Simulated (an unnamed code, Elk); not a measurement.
**unnamed-code LAPW against Elk on TiPd**

```
Ti Pd
1.0
     3.17580    0.00000    0.00000
     0.00000    3.17580    0.00000
     0.00000    0.00000    3.17580
Ti Pd
1 1
Direct
  0.50000 0.50000 0.50000
  0.00000 0.00000 0.00000
```

Atom numbers follow the list: Ti1, Pd2.

The cell is the one relaxed in the Materials Project (mp-11546), not relaxed further here; entries there can be hypothetical.

Spin polarisation is left out, and whether a magnetic state lies lower isn't shown here.

Levels of theory: DFT, PBE, all-electron LAPW, scalar-relativistic (unnamed code); DFT, PBE, all-electron APW+lo, Dirac cores, scalar-relativistic bands (Elk 11.2.3 with local patches).

For LAPW: a Γ-centred 13×13×13 k mesh, Fermi–Dirac smearing of 0.05 eV, basis error target 0.5 meV/atom, no spin polarisation. Elk uses a Γ-centred 10×10×10 k mesh, Fermi–Dirac smearing of 0.0272 eV, R·Kmax = 8 on the mean sphere radius, lmax = 10.

Levels are in eV from the Fermi level of each run, named by the unnamed code's filling and matched by band index.

| quantity | unnamed code | Elk | difference |
| --- | --- | --- | --- |
| third level below zero at X (0.000, 0.500, 0.000) | -2.618 | -2.596 | +0.022 |
| highest filled level at X (0.000, 0.500, 0.000) | -0.548 | -0.532 | +0.016 |
| lowest empty level at X (0.000, 0.500, 0.000) | 0.360 | 0.369 | +0.009 |
| third level below zero at Γ (0.000, 0.000, 0.000) | -3.007 | -2.995 | +0.012 |
| lowest empty level at Γ (0.000, 0.000, 0.000) | 0.445 | 0.443 | -0.002 |
| third empty level at Γ (0.000, 0.000, 0.000) | 2.108 | 2.109 | +0.001 |
| third level below zero at R (0.500, 0.500, 0.500) | -1.678 | -1.678 | 0.000 |
| lowest empty level at R (0.500, 0.500, 0.500) | 2.310 | 2.306 | -0.004 |

(1) How closely do the listed levels (all under 8 eV) agree, and where least?

## Answers

(1) On average within 8 meV; the largest difference is 22 meV, for the third level below zero at X (0.000, 0.500, 0.000). Mesh, smearing or basis can differ between the runs, so the differences give a measure of numerical error and don't rank the programs.

Wall times with 2 atoms in the input: unnamed code, 29 s on one thread (processor not recorded). Some hosts were shared, so the times are rough. The unnamed code was a development build.
